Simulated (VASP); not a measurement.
A run of VASP 6.6.1:

The input INCAR:

```
PREC = Accurate ; ENCUT = 520
EDIFF = 1E-6 ; ISMEAR = 0
SIGMA = 0.02 ; LREAL = F
LASPH = T ; NELM = 100
ALGO = Fast ; ISIF = 2
LWAVE = F ; LCHARG = F
GGA = PS ; NBANDS = 34
```

Contents of KPOINTS:

```
regular mesh
0
Gamma
  6 6 4
```

The input POSCAR:

```
AlCl3
1.0
    2.9669102088     -5.1378121379      0.0053382721
    2.9669102088      5.1378121379      0.0053382721
   -1.9212419331      0.0000000000      6.2514532005
Al Cl
2 6
Direct
    0.8333695484      0.1666304516      0.0000000000
    0.1666304516      0.8333695484      0.0000000000
    0.0724580001      0.4316919850      0.7877374814
    0.5683080150      0.9275419999      0.2122625186
    0.9275419999      0.5683080150      0.2122625186
    0.4316919850      0.0724580001      0.7877374814
    0.2088869524      0.2088869524      0.2125979910
    0.7911130476      0.7911130476      0.7874020090
```

Potentials or basis: VASP PAW PBE potentials, release 64 (Al, Cl).

Launch:

```sh
$ cat potpaw_PBE.64/Al/POTCAR potpaw_PBE.64/Cl/POTCAR > POTCAR
$ mpirun -np 1 vasp_std > vasp.out
```

Hardware: 1 thread of Intel(R) Xeon(R) Platinum 8375C CPU @ 2.90GHz (Ice Lake), on a shared host.

Q: How long does it take, and how much memory?

A: Run time: 5.3 min on 1 thread of Intel(R) Xeon(R) Platinum 8375C CPU @ 2.90GHz (Ice Lake) (shared host), peak memory 0.45 GiB. Counts: scf iterations 15, k points 47.
